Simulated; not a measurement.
A crystal relaxed with r2SCAN in a PAW code has space group C2/m (No. 12) and a = 10.461 Å, b = 6.046 Å, c = 6.109 Å, β = 125.3°.

```tsv
atom	site	x	y	z
Xx	4i	0.2488	0.0000	0.2442
Ta	2b	0.0000	0.5000	0.0000
Bi	2c	0.0000	0.0000	0.5000
O	8j	0.4652	0.7678	0.1926
O	4i	0.7712	0.5000	0.7072
```

The r2SCAN gap is indirect, 2.84 eV (V₂ to M₂), below the direct gap of 2.90 eV at M₂. With HSE06 the valence top lies at V₂ and the conduction bottom at M₂, 3.54 eV higher; the smallest vertical gap, at M₂, is 3.60 eV. Meshes: r2SCAN 6×6×6, HSE06 4×4×4. r2SCAN's ε∞ is 5.1 along x and y, 5.2 along z.

**Question.** Which element is Xx?
A. Mg
B. Ba
C. Sr
D. Be

**Answer.** B. Xx is Ba: Ba2TaBiO6 (C2/m) from a database structure. Ba has 12 O at 2.70–3.42 Å; Ta has 6 O at 2.00 Å; Bi has 6 O at 2.34–2.35 Å; O has 1 Ta at 2.00 Å and 1 Bi at 2.34 Å and 4 Ba at 2.80–3.30 Å; O has 1 Ta at 2.00 Å and 1 Bi at 2.35 Å and 4 Ba at 2.70–3.42 Å.

Calculated for a static, non-magnetic cell.

Spin-orbit coupling is left out; in compounds of Pb, Bi, Tl or Hg it can lower a gap by up to about 1 eV, split its edges or invert the bands.

The meshes of the hybrids are coarse, so their gaps aren't converged to the digits shown.

For a response run the program warns that the ground state's bands aren't all converged, so ε∞ carries an extra error.

Run times: 8 timed runs behind this (inputs of 10 atoms) needed 13 s to 2.3 min of wall time each (median 78 s), on 2 threads of AMD EPYC 7R13 (Zen 3), plus one NVIDIA H100 GPU for 3 of the runs. For example: r2SCAN single point, 27 s on 2 threads; r2SCAN relaxation, 2.3 min on 2 threads. The times give a sense of scale, and aren't a controlled comparison. The hosts were shared with other jobs. The program was a development build.
